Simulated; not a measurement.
Input and command of a calculation (plane waves; scalar-relativistic PAW potentials unless the input names others):

```yaml
crystal:
  lattice:
    - [6.4211062352, 0.0, 0.0]
    - [-3.2105531176, 5.5608411201, 0.0]
    - [0.0, 0.0, 11.3755108527]
  atoms:
    - { symbol: Rb, position: [0.0, 0.0, 0.25] }
    - { symbol: Rb, position: [0.0, 0.0, 0.75] }
    - { symbol: Rb, position: [0.3333333333, 0.6666666667, 0.5805972414] }
    - { symbol: Rb, position: [0.6666666667, 0.3333333333, 0.0805972414] }
    - { symbol: Rb, position: [0.6666666667, 0.3333333333, 0.4194027586] }
    - { symbol: Rb, position: [0.3333333333, 0.6666666667, 0.9194027586] }
    - { symbol: Sb, position: [0.3333333333, 0.6666666667, 0.25] }
    - { symbol: Sb, position: [0.6666666667, 0.3333333333, 0.75] }
basis:
  ecutwfc: "40 Ry/bohr"
kpoints:
  mp_grid: { grid: [6, 6, 4] }
hamiltonian:
  xc: pbe
scf:
  occupations: { method: gaussian, width: 0.01 }
  max_iter: 80
output:
  forces: true
  eigenvalues: true
  stress: true
```

```bash
dft run input.yaml --threads 2 --pin off --max-ram 5120MiB --backend cpu --events-out ev --progress --plain --runs-dir out
```

Problem. What is wrong with this input?

Solution. The program refuses it, because of a cutoff in the wrong unit (basis.ecutwfc: 420 → "40 Ry/bohr"). With the sound run's settings it is accepted.

Abridged log:
```
Error: YAML parse error: error: line 16 column 12: unknown unit factor `Ry/bohr`
  --> <input>:16:12
   |
14 |     - { symbol: Sb, position: [0.6666666667, 0.3333333333, 0.75] }
15 | basis:
16 |   ecutwfc: "40 Ry/bohr"
   |            ^ unknown unit factor `Ry/bohr`
17 | kpoints:
18 |   mp_grid: { grid: [6, 6, 4] }
   |
```